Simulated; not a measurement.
SrPb3:

```
Pb Sr
1.0
     4.96500    0.00000    0.00000
     0.00000    4.96500    0.00000
     0.00000    0.00000    5.02400
Pb Sr
3 1
Direct
  0.50000 0.00000 0.50000
  0.00000 0.50000 0.50000
  0.50000 0.50000 0.00000
  0.00000 0.00000 0.00000
```

| Item | Value |
| --- | --- |
| Program | unnamed code |
| Task | single point |
| Functional | PBE |
| Potentials or basis | built-in PAW |
| Cutoff | 420 eV (not typed: the program's choice for these potentials) |
| k mesh | 6 × 6 × 6 |
| Occupations | fermi-dirac, width 0.05 eV |
| Spin | no spin polarisation |

On this cell: pressure 1.5 GPa; largest force under 0.003 eV/Å; band gap on the k mesh none (metal or under the smearing width).

The same run follows on a disturbed copy (atoms moved at random, drawn with an rms of 0.05 Å):

```
Pb Sr
1.0
     4.96500    0.00000    0.00000
     0.00000    4.96500    0.00000
     0.00000    0.00000    5.02400
Pb Sr
3 1
Direct
  0.49677 0.00243 0.50269
  0.98872 0.49465 0.49891
  0.49173 0.51089 0.00447
  0.99844 0.99648 0.00392
```

Question: What does the disturbed cell give?

Answer: The energy (extrapolated to zero smearing) moves by +1.9 meV/atom; pressure 1.5 GPa; largest force 0.180 eV/Å; band gap on the k mesh none (metal or under the smearing width).

Forces on the atoms (eV/Å):
```
Pb   0.013  0.012  0.014
Pb  -0.014  0.023  0.056
Pb   0.074 -0.164  0.000
Sr  -0.073  0.129 -0.070
```

Stress tensor (GPa, compression positive):
```
 1.68 -0.01  0.00
-0.01  1.65  0.01
 0.00  0.01  1.20
```

Time and hardware: of two timed runs behind this (PBE single point; inputs of 4 atoms), the shorter needed 4.6 s of wall time and the longer 21 s, on 2 threads of Arm Neoverse V1. Launch command: `dft run input.yaml --threads 2 --pin off --max-ram 5120MiB --backend cpu --events-out ev --progress --plain --runs-dir out`. The hosts were shared, so the times are rough. The program was a development build.
